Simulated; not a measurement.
Input and command of a calculation (plane waves; scalar-relativistic PAW potentials unless the input names others):

```yaml
crystal:
  lattice:
    - [3.9238823021, 0.0, 0.0]
    - [0.0, 3.9238823021, 0.0]
    - [0.0, 0.0, 3.9238823021]
  atoms:
    - { symbol: Ti, position: [0.0, 0.0, 0.0] }
    - { symbol: Rh, position: [0.0, 0.5, 0.5] }
    - { symbol: Rh, position: [0.5, 0.0, 0.5] }
    - { symbol: Rh, position: [0.5, 0.5, 0.0] }
basis:
  ecutwfc: 420
kpoints:
  mp_grid: { grid: [12, 12, 12] }
hamiltonian:
  xc: pbe
scf:
  occupations: { method: tetrahedron_uncorrected }
output:
  forces: true
  eigenvalues: true
  stress: true
```

```bash
dft run input.yaml --threads 1 --pin off --max-ram 2560MiB --backend cpu --events-out ev --progress --plain --runs-dir out
```

Abridged log:
```
Basis set: ecut = 420 eV, 1189 PW (Γ), exchange–correlation on 54×54×54 points (8 copies of the dense FFT grid, shifted against one another)
Bands: 38, of which v1, the nominal top of the filled ones, is band 32 counted from 1 (31 counted from 0)
Symmetry: 48 space group operations
k-points: 84 of 1728
SCF iter   1: F=—  HF=-21710.671790 eV  |F-HF|=—  |Δ(HF+E_count)|=         —  Δρ=9.38e-3  dr2=5.11e-2  ethr=1.77e-3  ⟨swp⟩=5.1  Hψ=9804  notcnv=0
SCF iter   2: F=—  HF=-21710.674394 eV  |F-HF|=—  |Δ(HF+E_count)|=   2.60e-3  Δρ=8.14e-3  dr2=5.00e-2  ethr=8.10e-5  ⟨swp⟩=2.6  Hψ=5249  notcnv=0  defer=100
SCF iter   3: F=—  HF=-21710.670101 eV  |F-HF|=—  |Δ(HF+E_count)|=   4.29e-3  Δρ=2.84e-3  dr2=1.50e-3  ethr=7.94e-5  ⟨swp⟩=2.0  Hψ=3994  notcnv=0  defer=100
SCF iter   4: F=—  HF=-21710.669854 eV  |F-HF|=—  |Δ(HF+E_count)|=   2.47e-4  Δρ=3.53e-4  dr2=5.11e-5  ethr=2.38e-6  ⟨swp⟩=2.1  Hψ=3882  notcnv=0  defer=100
SCF iter   5: F=—  HF=-21710.669875 eV  |F-HF|=—  |Δ(HF+E_count)|=   2.09e-5  Δρ=1.18e-4  dr2=6.10e-6  ethr=8.11e-8  ⟨swp⟩=2.0  Hψ=4830  notcnv=0  defer=100
SCF iter   6: F=—  HF=-21710.669874 eV  |F-HF|=—  |Δ(HF+E_count)|=   1.31e-7  Δρ=5.61e-5  dr2=2.64e-6  ethr=9.69e-9  ⟨swp⟩=2.0  Hψ=3466  notcnv=0  defer=100
SCF iter   7: F=—  HF=-21710.669874 eV  |F-HF|=—  |Δ(HF+E_count)|=   2.17e-7  Δρ=1.43e-5  dr2=2.04e-7  ethr=4.19e-9  ⟨swp⟩=2.0  Hψ=4456  notcnv=0  defer=100
SCF iter   8: F=-21710.669874 eV  HF=-21710.669874 eV  |F-HF|=6.18e-10  |Δ(HF+E_count)|=   1.22e-8  Δρ=1.91e-6  dr2=1.93e-9  ethr=1.59e-10  ⟨swp⟩=5.3  Hψ=9786  notcnv=0
SCF 1 converged in 8 iterations: F = -21710.669874 eV  dr2 = 1.93e-9
SCF converged after 8 iterations
Free energy (F): -21710.669874 eV
Harris-Foulkes:  -21710.669874 eV  (|F-HF|=6.18e-10)
Internal energy: -21710.669801 eV  (E = F + TS)
E sigma→0 (E₀):  -21710.669874 eV
Entropy (-TS):   -0.000073 eV (-0.018 meV/atom)
Fermi energy:    18.607370 eV
--- Forces (eV/Å), atoms counted from 1 ---
  atom   1  Ti     0.00000000     0.00000000     0.00000000
  atom   2  Rh     0.00000000     0.00000000     0.00000000
  atom   3  Rh     0.00000000     0.00000000     0.00000000
  atom   4  Rh     0.00000000     0.00000000     0.00000000
--- Stress (GPa, compression-positive) ---
      -11.553743       0.000000       0.000000
        0.000000     -11.553743       0.000000
        0.000000       0.000000     -11.553743
  P = ⅓ Tr σ = -11.5537 GPa (-115.537 kbar)
```

Apart from outputs and empty bands, the input differs from a reference run on usual settings in scf.occupations.width: 0.1 → not typed; scf.occupations.method: "gaussian" → "tetrahedron_uncorrected". The reference, at the same geometry (not necessarily relaxed), gave pressure -11.66 GPa, largest force 0.000 eV/Å, no gap on the mesh. This run converged in 8 SCF iterations (reference: 6) with an energy at zero smearing 10.00 meV/atom above the reference's, pressure -11.55 GPa, largest force 0.000 eV/Å, no gap on the mesh.

Time: 5 s on 1 thread of Intel(R) Xeon(R) Platinum 8559C (Emerald Rapids), on a shared host, peak memory 0.47 GiB.